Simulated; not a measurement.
ZrO2:

```
Zr O
1.0
     4.86771    0.00000    0.00000
     0.00000    4.86771    0.00000
     0.00000    0.00000    3.25880
Zr O
2 4
Direct
  0.50000 0.50000 0.50000
  0.00000 0.00000 0.00000
  0.30560 0.69440 0.00000
  0.80560 0.80560 0.50000
  0.19440 0.19440 0.50000
  0.69440 0.30560 0.00000
```

Measurements of this composition are mostly on another form, of space group No. 14.

Base run:

| Property | Result |
| --- | --- |
| Program | unnamed code |
| Functional | PBEsol |
| Potentials or basis | built-in PAW |
| Cutoff | 420 eV |
| Density cutoff | 1680 eV |
| k mesh | 5 × 5 × 6 |
| Occupations | fermi-dirac, width 0.05 eV |
| Spin | no spin polarisation |

Its results: band gap on the k mesh 3.55 eV, direct; pressure -2.8 GPa; largest force 0.061 eV/Å.

**Question.** The run is repeated on the same cell with these changes: hubbard terms from none to Zr d U = 3 eV; hubbard projectors from none to ortho-atomic (the default). What comes out?

**Answer.** Band gap on the k mesh 4.00 eV, direct; pressure 0.3 GPa; largest force 0.082 eV/Å.

The U term pushes filled and empty states of the shell apart.

Caveats: odd divisions of the mesh miss points on the zone boundary, where band edges often lie, so the gap on the mesh can be too wide; the PAW data sets come from PBE, with cores solved anew for the run's functional, which leaves a small shift of forces and pressure.

A k mesh can miss the band edges.

Not every run made on this cell is shown here.

Run times: of two timed runs behind this (inputs of 6 atoms), the shorter took 4.1 s of wall time and the longer 5.1 s, on 2 threads of Arm Neoverse V2. Launch command: `dft run input.yaml --threads 2 --pin off --max-ram 5632MiB --backend cpu --events-out ev --progress --plain --runs-dir out`. The hosts were shared, and the program was a development build.
